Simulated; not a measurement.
**Bi on a Zr site in ZrSiO4**

Level of theory: PBE, collinear spin where a state has unpaired electrons to hold, scalar-relativistic; plane waves to 420 eV (PAW set soft_2), k-mesh 2×2×2.

The relaxed host crystal (Kohn–Sham gap 4.59 eV over the whole zone):

```xyz
12
Lattice="-3.3388 3.3388 3.0117 3.3388 -3.3388 3.0117 3.3388 3.3388 -3.0117" Properties=species:S:1:pos:R:3 pbc="T T T"
Zr    0.0000    0.0000    0.0000
Zr    0.0000    3.3388    1.5059
Si    0.0000    0.0000    3.0117
Si    3.3388    0.0000    1.5059
O     3.3388    2.1117   -1.0862
O     4.5658    0.0000    0.4196
O     2.1117    0.0000    0.4196
O     0.0000    1.2271    1.9255
O     2.1117    3.3388    1.0862
O     3.3388    1.2271    2.5921
O     3.3388   -1.2271    2.5921
O     1.2271    0.0000    4.0980
```

Supercell of 36 atoms, rows of the matrix [[0,-1,-1],[-1,0,-1],[2,2,1]] times the cell vectors; Bi on a Zr site at (0.000, 0.000, 0.000) in fractions of the cell above. Atoms are relaxed at the host's cell; charged cells sit in a uniform background. The cell loses 1 of its 6 Zr, so this is a heavily doped crystal.

Question: How does the lattice relax around the defect, and where do the electrons go?

Answer: Distances from the Bi atom (Å), by shell of the perfect crystal:

```csv
shell,perfect crystal,charge 0,charge -1
4 O,2.15,2.21,2.22
4 O,2.28,2.39,2.47
2 Si,3.01,3.06,3.06
```

```
charge  moment of the cell (μB)  moment on Bi (μB)  gap of the cell on the mesh (eV)                         carriers
     0                     0.50               0.07                              0.00  level in the gap, partly filled
    -1                     0.00               0.00                              2.54                none in the bands
```

On this mesh the host's own supercell has a gap of 4.62 eV.

Question: What do these numbers say about the valence and the carriers?

Answer: At charge 0 a level in the gap is left partly filled; a distortion or another spin state could split it and lower the energy.

Formation energy of the neutral defect: 8.42 eV, taking atoms from and to the elements' standard states (no corrections for gases), so it belongs to those chemical potentials alone.

Charge-transition levels, with point-charge and potential-alignment terms: (0/-1) lies 1.68 eV above the valence band top. Lowest charge for a Fermi level at the valence band top: 0, at mid gap: -1, at the conduction band bottom: -1 (among the charges 0, -1). With the Fermi level at the valence band top the state -1 costs 10.10 eV, and 7.80 eV with the Fermi level at mid gap, which lies 2.30 eV above the valence band top; atoms are taken from and to the elements' standard states.

Caveats: semilocal functionals make gaps too small, which shifts levels too; small supercell, so energies and levels can be off by tenths of an eV; the atoms kept the symmetry of the start, so a distorted state could lie lower.

Cost: 6 of the runs behind this took 3.4 to 68 s of wall time each (median 20 s), on 8 threads of Arm Neoverse V2. For example: PBE single point (36 atoms), 3.4 s; PBE cell relaxation (12 atoms), 21 s; PBE relaxation (2 runs, 36 atoms), 20 to 42 s each; PBE phonon run, 68 s. Launch command: `dft run input.yaml --threads 8 --pin off --max-ram 16384MiB --backend cpu --events-out ev --progress --plain --runs-dir out`. Each time covers all that its run computed. The machines were shared, and the program was a development build.
